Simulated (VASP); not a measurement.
# BaO2 (I4/mmm) in VASP: notebook

One crystal, BaO2, is run at these levels: PBE+D3(BJ); tasks: single point, relaxation of cell and atoms.

All numbers are computed with VASP 6.6.1; they aren't measurements. Logs are shortened: lines on timing, memory, paths and dates and some standing lists are left out, and cuts for length are marked.

### 1 The structure

The structure is tetragonal, space group I4/mmm (No. 139). The conventional cell has a = 3.808 Å, b = 3.808 Å, c = 6.848 Å, α = 90.00°, β = 90.00°, γ = 90.00°. Ba (site symmetry 4/mmm) has 10 O at 2.68 to 2.79 Å as nearest neighbours. O (site symmetry 4mm) has 1 O at 1.49 Å as nearest neighbours.

The cell is a database's computed one.

### 2 Single point, PBE+D3(BJ)

INCAR

```
SYSTEM = BaO2
  ALGO = Normal
  EDIFF = 1E-7
  ENCUT = 520
  GGA = PE
  ISIF = 2
  ISMEAR = 0
  IVDW = 12
  LASPH = .TRUE.
  LCHARG = .FALSE.
  LREAL = .FALSE.
  LWAVE = .FALSE.
  NBANDS = 18
  NELM = 100
  PREC = Accurate
  SIGMA = 0.02
```

KPOINTS

```
k-points
0
G
  10 10 10
  0 0 0
```

POSCAR

```
BaO2
1.0
   -1.9039800006      1.9039800006      3.4241436822
    1.9039800006     -1.9039800006      3.4241436822
    1.9039800006      1.9039800006     -3.4241436822
Ba O
1 2
Direct
    0.0000000000      0.0000000000      0.0000000000
    0.3913385432      0.3913385432      0.0000000000
    0.6086614568      0.6086614568      0.0000000000
```

Potentials or basis: VASP PAW PBE potentials, release 64 (Ba_sv, O).

Started as:

```
> cat potpaw_PBE.64/Ba_sv/POTCAR potpaw_PBE.64/O/POTCAR > POTCAR
> mpirun -np 1 vasp_std > vasp.out
```

OUTCAR:

```text
SYSTEM = BaO2
   EDIFF = 1E-7
   ENCUT = 520
   GGA = PE
   ISIF = 2
   ISMEAR = 0
   IVDW = 12
   LASPH = .TRUE.
   LREAL = .FALSE.
   NELM = 100
   PREC = Accurate
 IVDW          = 12

 ion  position               nearest neighbor table
   1  0.000  0.000  0.000-   2 2.68   3 2.68   3 2.79   2 2.79   3 2.79   3 2.79   3 2.79   2 2.79
                             2 2.79   2 2.79
   2  0.391  0.391  0.000-   3 1.49   1 2.68   1 2.79   1 2.79   1 2.79   1 2.79
   3  0.609  0.609  0.000-   2 1.49   1 2.68   1 2.79   1 2.79   1 2.79   1 2.79

  LATTYP: Found a body centered tetragonal cell.
 ALAT       =     3.8079600012
 C/A-ratio  =     1.7984136814

  Lattice vectors:

 A1 = (  -1.9039800006,   1.9039800006,   3.4241436822)
 A2 = (   1.9039800006,  -1.9039800006,   3.4241436822)
 A3 = (   1.9039800006,   1.9039800006,  -3.4241436822)

Analysis of symmetry for initial positions (statically):
=====================================================================
 Subroutine PRICEL returns:
 Original cell was already a primitive cell.

 Routine SETGRP: Setting up the symmetry group for a
 body centered tetragonal supercell.

 Subroutine GETGRP returns: Found 16 space group operations
 (whereof 16 operations were pure point group operations)
 out of a pool of 16 trial point group operations.

The static configuration has the point symmetry D_4h.

Analysis of symmetry for dynamics (positions and initial velocities):
=====================================================================
 Subroutine PRICEL returns:
 Original cell was already a primitive cell.

 Routine SETGRP: Setting up the symmetry group for a
 body centered tetragonal supercell.

 Subroutine GETGRP returns: Found 16 space group operations
 (whereof 16 operations were pure point group operations)
 out of a pool of 16 trial point group operations.

The dynamic configuration has the point symmetry D_4h.

 Subroutine INISYM returns: Found 16 space group operations
 (whereof 16 operations are pure point group operations),
 and found     1 'primitive' translations

----------------------------------------------------------------------------------------

                                     Primitive cell

  volume of cell :      49.6520

  direct lattice vectors                    reciprocal lattice vectors
    -1.903980001  1.903980001  3.424143682     0.000000000  0.262607800  0.146021910
     1.903980001 -1.903980001  3.424143682     0.262607800  0.000000000  0.146021910
     1.903980001  1.903980001 -3.424143682     0.262607800  0.262607800  0.000000000

  length of vectors
     4.356034853  4.356034853  4.356034853     0.300475049  0.300475049  0.371383513

  position of ions in fractional coordinates (direct lattice)
     0.000000000  0.000000000  0.000000000
     0.391338543  0.391338543  0.000000000
     0.608661457  0.608661457  0.000000000

  ion indices of the primitive-cell ions
   primitive index   ion index
                 1           1
                 2           2
                 3           3

----------------------------------------------------------------------------------------

 KPOINTS: k-points

Automatic generation of k-mesh.
 Grid dimensions read from file:
 generate k-points for:   10   10   10

 Generating k-lattice:

  Cartesian coordinates                     Fractional coordinates (reciprocal lattice)
     0.000000000  0.026260780  0.014602191     0.100000000  0.000000000  0.000000000
     0.026260780  0.000000000  0.014602191     0.000000000  0.100000000  0.000000000
     0.026260780  0.026260780  0.000000000     0.000000000  0.000000000  0.100000000

  Length of vectors
     0.030047505  0.030047505  0.037138351

  Shift w.r.t. Gamma in fractional coordinates (k-lattice)
     0.000000000  0.000000000  0.000000000

 Subroutine IBZKPT returns following result:
 ===========================================

 Found    102 irreducible k-points:

 Following reciprocal coordinates:
            Coordinates               Weight
  0.000000  0.000000  0.000000      1.000000
  0.100000  0.000000 -0.000000      8.000000
  0.200000  0.000000 -0.000000      8.000000
  0.300000 -0.000000  0.000000      8.000000
  0.400000  0.000000  0.000000      8.000000
  0.500000  0.000000  0.000000      4.000000
[... 16 lines left out ...]
  0.300000  0.300000  0.000000      8.000000
  0.400000  0.300000  0.000000     16.000000
 [... further k-points ...]
   k-points           NKPTS =    102   k-points in BZ     NKDIM =    102   number of bands    NBANDS=     18
   number of dos      NEDOS =    301   number of ions     NIONS =      3
   total plane-waves  NPLWV =  32768
   dimension x,y,z NGX =    32 NGY =   32 NGZ =   32
   dimension x,y,z NGXF=    64 NGYF=   64 NGZF=   64
   ions per type =               1   2
   NGX,Y,Z   is equivalent  to a cutoff of  12.21, 12.21, 12.21 a.u.
   NGXF,Y,Z  is equivalent  to a cutoff of  24.43, 24.43, 24.43 a.u.
 SYSTEM =  BaO2
   PREC   = accura    normal or accurate (medium, high low for compatibility)
   ISTART =      0    job   : 0-new  1-cont  2-samecut
   ICHARG =      2    charge: 1-file 2-atom 10-const
   ISPIN  =      1    spin polarized calculation?
   LNONCOLLINEAR =      F non collinear calculations
   LSORBIT =      F    spin-orbit coupling
   LASPH  =      T    aspherical Exc in radial PAW
   ENCUT  =  520.0 eV  38.22 Ry    6.18 a.u.   8.10  8.10  8.10*2*pi/ulx,y,z
   NELM   =    100;   NELMIN=  2; NELMDL= -5     # of ELM steps
   EDIFF  = 0.1E-06   stopping-criterion for ELM
   LREAL  =      F    real-space projection
   EDIFFG = 0.1E-05   stopping-criterion for IOM
   NSW    =      0    number of steps for IOM
   IBRION =     -1    ionic relax: 0-MD 1-quasi-New 2-CG
   NFREE  =      0    steps in history (QN), initial steepest desc. (CG)
   ISIF   =      2    stress and relaxation
   ISYM   =      2    0-nonsym 1-usesym 2-fastsym
   POTIM  = 0.5000    time-step for ionic-motion
   TEBEG  =    0.0;   TEEND  =   0.0 temperature during run
   PSTRESS=    0.0 pullay stress
   NELECT =      22.0000    total number of electrons
   NUPDOWN=      -1.0000    fix difference up-down
   EMIN   =  10.00;   EMAX   =-10.00  energy-range for DOS
   EFERMI =   0.00;   METHOD = LEGACY
   ISMEAR =     0;   SIGMA  =   0.02  broadening in eV -4-tet -1-fermi 0-gaus
   EFERMI_NEDOS =   21; number of points for ismear=-14 and -15
   IALGO  =     38    algorithm
   IMIX   =      4    mixing-type and parameters
     AMIX     =   0.40;   BMIX     =  1.00
     AMIX_MAG =   1.60;   BMIX_MAG =  1.00
  volume/ion in A,a.u.               =      16.55       111.69
  Fermi-wavevector in a.u.,A,eV,Ry     =   1.248064  2.358499 21.193298  1.557663
  Thomas-Fermi vector in A             =   2.382168
   LORBIT       =      0    0 simple, 1 ext, 2 COOP (PROOUT), +10 PAW based schemes
   GGA     = PE    functional components
   LHFCALC =     F    Hartree Fock is set to
   AEXX    =    0.0000 exact exchange contribution
   IVDW    =    12    specifies the selected vdW correction
   LEPSILON=     F    determine dielectric tensor
   LRPA    =     F    only Hartree local field effects (RPA)
 non-spin polarized calculation
 Gauss-broadening in eV      SIGMA  =   0.02
  energy-cutoff  :      520.00
  volume of cell :       49.65
 maximum number of plane-waves:      1353
   NGX = 17   NGY = 17   NGZ = 17

 number of electron      21.9999995 magnetization

 Free energy of the ion-electron system (eV)
  ---------------------------------------------------
  ext. energy  EPLUGINS =         0.00000000
  ---------------------------------------------------
  free energy    TOTEN  =       -17.34537360 eV

  energy without entropy =      -17.34537360  energy(sigma->0) =      -17.34537360

 E-fermi :   2.5384     XC(G=0):  -9.9238

 val. band max:        2.4395681313   @ k =   0.5000   0.5000   0.5000
 cond. band min:       4.6390915784   @ k =   0.5000   0.5000   0.5000
 fundamental gap:      2.1995234471
 Fermi energy:         2.5384150803

 k-point     1 :       0.0000    0.0000    0.0000
  band No.  band energies     occupation
      1     -23.8986      2.00000
      2     -18.1582      2.00000
      3     -11.8967      2.00000
      4      -8.6379      2.00000
      5      -8.6073      2.00000
      6      -8.6073      2.00000
[... 10 lines left out ...]
     17      10.2453      0.00000
     18      10.2453      0.00000

 k-point     2 :       0.1000    0.0000   -0.0000
  band No.  band energies     occupation
      1     -23.8742      2.00000
      2     -18.1934      2.00000
      3     -11.9141      2.00000
      4      -8.6869      2.00000
      5      -8.6357      2.00000
      6      -8.5905      2.00000
[... 10 lines left out ...]
     17       9.9319      0.00000
     18      10.1955      0.00000

 k-point     3 :       0.2000    0.0000   -0.0000
  band No.  band energies     occupation
      1     -23.8091      2.00000
      2     -18.2878      2.00000
      3     -11.9594      2.00000
      4      -8.8075      2.00000
      5      -8.7064      2.00000
      6      -8.5450      2.00000
[... 10 lines left out ...]
     17      10.4694      0.00000
     18      10.4776      0.00000

 k-point     4 :       0.3000   -0.0000    0.0000
  band No.  band energies     occupation
      1     -23.7254      2.00000
      2     -18.4083      2.00000
      3     -12.0150      2.00000
      4      -8.9437      2.00000
      5      -8.7877      2.00000
      6      -8.4857      2.00000
[... 375 lines left out ...]
      4      -8.9399      2.00000
      5      -8.6008      2.00000
      6      -8.5476      2.00000
[... 10 lines left out ...]
     17       9.8285      0.00000
     18      11.1204      0.00000

 k-point    23 :       0.3000    0.3000    0.0000
  band No.  band energies     occupation
      1     -23.5978      2.00000
      2     -18.4558      2.00000
      3     -12.1841      2.00000
      4      -9.4371      2.00000
      5      -8.8883      2.00000
      6      -8.8403      2.00000
[... 10 lines left out ...]
     17      11.8830      0.00000
     18      13.5326      0.00000

 k-point    24 :       0.4000    0.3000    0.0000
  band No.  band energies     occupation
      1     -23.5644      2.00000
      2     -18.4570      2.00000
      3     -12.2267      2.00000
      4      -9.5528      2.00000
      5      -9.0778      2.00000
      6      -8.7126      2.00000
[... 10 lines left out ...]
     17      11.9020      0.00000
     18      13.9412      0.00000

 [... further k-points ...]

------------------------ aborting loop because EDIFF is reached ----------------------------------------

 Edisp (eV)   -0.54735

 E8    (eV) :    -0.2605

  FORCE on cell =-STRESS in cart. coord.  units (eV):
  Direction    XX          YY          ZZ          XY          YZ          ZX
  --------------------------------------------------------------------------------------
  -------------------------------------------------------------------------------------
  Total       0.58067     0.58067     0.79450     0.00000    -0.00000     0.00000
  in kB      18.73710    18.73710    25.63690     0.00000    -0.00000     0.00000
  external pressure =       21.04 kB  Pullay stress =        0.00 kB

 VOLUME and BASIS-vectors are now :
 -----------------------------------------------------------------------------
  energy-cutoff  :      520.00
  volume of cell :       49.65
      direct lattice vectors                 reciprocal lattice vectors
    -1.903980001  1.903980001  3.424143682     0.000000000  0.262607800  0.146021910
     1.903980001 -1.903980001  3.424143682     0.262607800  0.000000000  0.146021910
     1.903980001  1.903980001 -3.424143682     0.262607800  0.262607800  0.000000000

 POSITION                                       TOTAL-FORCE (eV/Angst)
 -----------------------------------------------------------------------------------
      0.00000      0.00000      0.00000        -0.000000     -0.000000      0.000000
      0.00000      0.00000      2.68000        -0.000000     -0.000000     -0.214348
      0.00000      0.00000      4.16829         0.000000      0.000000      0.214348
 -----------------------------------------------------------------------------------
    total drift:                                0.000000      0.000000     -0.000000

  FREE ENERGIE OF THE ION-ELECTRON SYSTEM (eV)
  ---------------------------------------------------
  free  energy   TOTEN  =       -17.8927240176 eV

  energy  without entropy=      -17.8927240176  energy(sigma->0) =      -17.89272402
```

Run time: 56 s. Hardware: 1 thread of Intel Xeon Platinum 8259CL at 2.50GHz (Skylake/Cascade Lake), shared host; peak memory 0.24 GiB.

Results:

```yaml
Free_energy: -17.8927 eV
Pressure: 2.1 GPa
Largest_force: 0.214 eV/Å
Band_gap_on_the_k_mesh: 2.20 eV, direct
Dispersion_energy_per_atom: -0.182 eV
```

Forces on the atoms (eV/Å):
```
Ba   0.000  0.000  0.000
O    0.000  0.000 -0.214
O    0.000  0.000  0.214
```

Levels at points of the mesh, in eV from the valence-band top:
```tsv
k point	band 9	band 10	band 11	band 12	band 13	band 14
(0.00, 0.00, 0.00)	-3.42	-1.13	-1.13	3.31	4.69	5.07
(0.50, 0.00, 0.00)	-4.52	-0.43	-0.31	3.07	4.99	5.98
(0.50, 0.50, 0.00)	-3.08	-2.23	-0.26	4.79	6.32	6.56
(0.50, 0.50, 0.50)	-3.43	0.00	0.00	2.20	4.26	5.91
```

Caveat: spin-orbit coupling is left out, which moves the levels of the heavy elements. A k mesh can miss the band edges.

### 3 Relaxation of cell and atoms, PBE+D3(BJ)

This run uses another cell than the first one, of 16.94 Å³/atom, 1.023 times its volume.

INCAR

```
SYSTEM = BaO2
PREC = Accurate
ENCUT = 600
EDIFF = 1E-7
ISMEAR = 0
SIGMA = 0.02
LREAL = .False.
LASPH = .True.
NELM = 100
ALGO = Normal
ISIF = 3
LWAVE = .False.
LCHARG = .False.
GGA = PE
IVDW = 12
IBRION = 2
NSW = 70
EDIFFG = -0.02
```

KPOINTS

```
regular mesh
0
Gamma
  10 10 10
  0 0 0
```

POSCAR

```
BaO2
1.0
   -1.9190070000      1.9190070000      3.4491000000
    1.9190070000     -1.9190070000      3.4491000000
    1.9190070000      1.9190070000     -3.4491000000
Ba O
1 2
Direct
    0.0000000000      0.0000000000      0.0000000000
    0.3916640000      0.3916640000      0.0000000000
    0.6083360000      0.6083360000      0.0000000000
```

Potentials or basis: VASP PAW PBE potentials, release 64 (Ba_sv, O).

Started as:

```
> cat potpaw_PBE.64/Ba_sv/POTCAR potpaw_PBE.64/O/POTCAR > POTCAR
> mpirun -np 1 vasp_std > vasp.out
```

Run time: 2.6 min. Hardware: 1 thread of Intel Xeon Platinum 8259CL at 2.50GHz (Skylake/Cascade Lake), shared host; peak memory 0.28 GiB.

It converged, with:

- Free energy: -17.9065 eV
- Relaxed volume: 16.95 Å³/atom
- Relaxed cell: a = 4.391 Å, b = 4.391 Å, c = 4.391 Å, α = 128.18°, β = 128.18°, γ = 76.34°
- Space group after relaxing (to 0.05 Å): I4/mmm (No. 139)
- Energy gained by relaxing: 0.1 meV/atom
- Ionic steps: 3
- Pressure after relaxing: 0.0 GPa
- Band gap on the k mesh: 2.24 eV, direct
- Dispersion energy per atom: -0.178 eV

The path:
```tsv
step	energy change (eV)	largest force (eV/Å)	pressure (GPa)	volume (Å³)
1	0.0000	0.1098	0.12	50.81
2	0.0007	0.1996	-0.36	50.90
3	-0.0003	0.0001	-0.05	50.84
```

Final structure:
```xyz
3
Lattice="-1.9188 1.9188 3.4521 1.9188 -1.9188 3.4521 1.9188 1.9188 -3.4521" Properties=species:S:1:pos:R:3 pbc="T T T"
Ba    0.0000    0.0000    0.0000
O     0.0000    0.0000    2.7023
O     0.0000    0.0000    4.2019
```

Levels at points of the mesh, in eV from the valence-band top:
```csv
k point,band 7,band 8,band 9,band 10,band 11,band 12,band 13,band 14,band 15
"(0.00, 0.00, 0.00)",-6.11,-3.36,-3.36,-1.09,-1.09,3.31,4.57,4.90,6.98
"(0.50, 0.00, 0.00)",-4.88,-4.57,-4.40,-0.43,-0.30,2.97,4.93,5.90,7.05
"(0.50, 0.50, 0.00)",-5.54,-3.17,-3.05,-2.15,-0.25,4.62,6.21,6.44,7.75
"(0.50, 0.50, 0.50)",-5.17,-3.38,-3.38,0.00,0.00,2.24,4.10,5.77,7.84
```

Caveat: spin-orbit coupling is left out, which moves the levels of the heavy elements. PBE gaps usually lie below the measured ones, often by a third to a half.
